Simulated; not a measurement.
# InBi under compression and expansion

```
In Bi
1.0
     4.97200    0.00000    0.00000
     0.00000    4.97200    0.00000
     0.00000    0.00000    4.83000
In Bi
2 2
Direct
  0.00000 0.00000 0.00000
  0.50000 0.50000 0.00000
  0.00000 0.50000 0.38550
  0.50000 0.00000 0.61450
```

The cell is COD entry 1527698, as deposited and not checked against the literature; nothing was relaxed. It differs from other determinations.

Spin–orbit coupling is left out, though it moves levels of the heavy atoms by tenths of an eV or more.

All numbers are computed: DFT, PBE, all-electron LAPW, scalar-relativistic; DFT, PBE, PAW with the program's default frozen-core files, scalar-relativistic.

For LAPW: a Γ-centred 8×8×9 k mesh, Fermi–Dirac smearing of 0.05 eV, basis error target 1 meV/atom, no spin polarisation. PAW takes a cutoff of 420 eV at this cell. The runs share mesh, smearing and spin set-up. Plane-wave (PAW) pressures include the program's estimate of the Pulay term.

The cell above is scaled evenly, with fractional coordinates and shape held.

| V/V(cell) | V (Å³/atom) | P, LAPW (GPa) | P, PAW (GPa) | free energy over the lowest listed, PAW (meV/atom) |
| --- | --- | --- | --- | --- |
| 0.9405 | 28.074 | 5.84 | 5.82 | 52.0 |
| 0.9700 | 28.955 | 3.88 | 3.86 | 25.5 |
| 1.0000 | 29.850 | 2.19 | 2.18 | 8.8 |
| 1.0300 | 30.746 | ? | ? | ? |
| 1.0600 | 31.641 | -0.45 | -0.46 | 0.0 |

(1) Fill in the row V/V(cell) = 1.0300.

(2) What do Birch–Murnaghan fits to the pressures give?

Results:

(1) P, LAPW (GPa) = 0.76, P, PAW (GPa) = 0.75, free energy over the lowest listed, PAW (meV/atom) = 0.7.

(2) LAPW: V0 = 31.29 Å³/atom, B0 = 41 GPa, B0′ = 4.8; PAW: V0 = 31.28 Å³/atom, B0 = 41 GPa, B0′ = 4.8.

Run times: 10 timed runs behind this (inputs of 4 atoms) took 25 s to 4 min of wall time each (median 90 s), on one thread of AMD EPYC (Zen 3) or Arm Neoverse V1. Launch command of the longest: `dft run input.yaml --threads 1 --pin off --max-ram 3072MiB --backend cpu --events-out ev --progress --plain --runs-dir out`. The hosts were shared with other jobs. The program was a development build.
